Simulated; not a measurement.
Crystal: SiO2.

```
Si O
1.0
     5.18680    0.00000    0.00000
     0.00000    8.46472    0.00000
    -2.55106    0.00000    4.56164
Si O
4 8
Direct
  0.71090 0.56358 0.31432
  0.28910 0.06358 0.68568
  0.37758 0.43879 0.64761
  0.62242 0.93879 0.35239
  0.66648 0.75114 0.33402
  0.43629 0.96511 0.52376
  0.55918 0.51224 0.97359
  0.33352 0.25114 0.66598
  0.56371 0.46511 0.47624
  0.44082 0.01224 0.02641
  0.06137 0.52664 0.47094
  0.93863 0.02664 0.52906
```

The cell comes from a database or a generator and needn't be the stable form of this composition.

* Program: an electronic-structure code
* Task: relaxation of cell and atoms
* Functional: r2SCAN
* Dispersion: rVV10
* Potentials or basis: built-in PAW
* Cutoff: 500 eV (not typed: the program's choice for these potentials)
* k mesh: 6 × 3 × 6
* Occupations: fermi-dirac, width 0.05 eV
* Spin: no spin polarisation

At the start: volume 16.69 Å³/atom.

Task: Where does the relaxation end?

Result: It ends after 17 steps and the volume is 14.26 Å³/atom (-14.5 %); space group C222_1 (No. 20, to 0.05 Å).

The path:
```csv
step,energy change (eV),largest force (eV/Å),volume (Å³)
1,0.0000,0.1407,200.28
2,-0.0572,0.0300,197.24
3,-0.0880,0.1509,193.10
4,-0.1528,0.1105,186.65
5,-0.1841,0.2053,180.20
6,-0.2322,0.0577,176.49
7,-0.2563,0.0637,174.16
8,-0.2703,0.1240,172.10
9,-0.2846,0.0170,170.77
10,-0.2873,0.0092,170.80
11,-0.2899,0.0688,171.04
12,-0.2905,0.0858,170.89
13,-0.2910,0.0331,170.80
14,-0.2910,0.0011,170.87
15,-0.2763,0.0009,170.87
16,-0.2762,0.0010,171.14
17,-0.2763,0.0010,171.14
```

Final structure:
```
Si O
1.0
     4.83438    0.00000   -0.02102
     0.00000    8.07559    0.00000
    -2.39621    0.00000    4.39408
Si O
4 8
Direct
  0.77083 0.56433 0.32545
  0.22917 0.06433 0.67455
  0.44494 0.43817 0.67362
  0.55506 0.93817 0.32638
  0.65026 0.75124 0.30074
  0.42640 0.94423 0.56948
  0.72174 0.50147 0.99935
  0.34974 0.25124 0.69926
  0.57360 0.44423 0.43052
  0.27826 0.00147 0.00065
  0.14244 0.55807 0.56831
  0.85756 0.05807 0.43169
```

Caveat: the plane-wave basis is chosen anew once the cell has moved, so the energies of steps on either side of that aren't comparable; the PAW data sets come from PBE, with cores solved anew for the run's functional, which leaves a small shift of forces and pressure.

The run behind this (12 atoms in its input) took 5 min (wall time) on 4 threads of Intel Xeon 6975P-C (Granite Rapids), with a peak memory of 1.3 GiB. The command was `dft run input.yaml --threads 4 --pin off --max-ram 11264MiB --backend cpu --events-out ev --progress --plain --runs-dir out`. The host was shared with other jobs. The program was a development build.
